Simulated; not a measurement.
Input and command of a calculation (plane waves; scalar-relativistic PAW potentials unless the input names others):

```yaml
crystal:
  lattice:
    - [0.0, 1.9709002701, 1.9709002701]
    - [1.9709002701, 0.0, 1.9709002701]
    - [1.9709002701, 1.9709002701, 0.0]
  atoms:
    - { symbol: W, position: [0.0, 0.0, 0.0] }
basis:
  ecutwfc: 30
kpoints:
  mp_grid: { grid: [20, 20, 20] }
hamiltonian:
  xc: lda
scf:
  occupations: { method: fermi_dirac, width: 0.15 }
  max_iter: 80
output:
  forces: true
  eigenvalues: true
  stress: true
relax:
  adjacent_minimum: "off"
  f_tol: 0.001
  max_steps: 60
  cell: { stress_tol: 0.02, p_target: 15.0 }
```

```bash
dft run input.yaml --threads 1 --pin off --max-ram 3072MiB --backend cpu --events-out ev --progress --plain --runs-dir out
```

**Question.** What will the program do with this input?

**Answer.** The program refuses it, because of a cutoff far too low (basis.ecutwfc: 420 → 30). With the sound run's settings it is accepted.

Abridged log:
```
Error: inconsistent input (basis.ecutwfc, kpoints): the smallest per-k basis holds n_pw = 4 plane waves (k-point 255, counted from 0 among those solved) but the deck needs at least 8 band(s) per channel, and no run solves more bands than the smallest per-k basis has plane waves; raise basis.ecutwfc until the smallest per-k basis, which caps the automatic band count, holds at least 8 plane waves
```

Cost: 1 run of about 0.0057 core-minutes, on Intel Xeon Processor @ 2.50GHz (Skylake/Cascade Lake) (shared hosts).